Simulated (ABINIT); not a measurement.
Crystal: PtS.

```
Pt S
1.0
     3.49446    0.00000    0.00000
     0.00000    3.49446    0.00000
     0.00000    0.00000    6.11629
Pt S
2 2
Cartesian
  0.0000 1.7472 0.0000
  1.7472 0.0000 3.0581
  0.0000 0.0000 1.5291
  0.0000 0.0000 4.5872
```

The cell comes from a database or a generator and needn't be the stable form of this composition.

Base run:

- Program: ABINIT 10.8.3 (patched build)
- Functional: LDA
- Potentials or basis: JTH PAW PBE v2.0
- Cutoff: 653 eV
- k mesh: 8 × 8 × 5
- Occupations: fermi-dirac, width 0.05 eV
- Spin: no spin polarisation

Its results: band gap on the k mesh 0.25 eV, direct; pressure -4.7 GPa.

The run is repeated on the same cell with these changes: functional from LDA to BLYP. What comes out?

Band gap on the k mesh 0.35 eV, direct; pressure 11.0 GPa.

BLYP binds less tightly than LDA, so the same cell stands under more pressure.

Caveats: the PAW data sets were made with another functional, which shifts forces and pressure a little; spin-orbit coupling is left out, which moves the levels of the heavy elements; the atomic spheres overlap.

Wall times with 4 atoms in the input: LDA band structure, 5.7 min; BLYP band structure, 5.7 min. They ran on one thread of Arm Neoverse V1. Launch command: `abinit run.abi > log 2>&1`. Each time covers all that its run computed. The hosts were shared with other jobs.
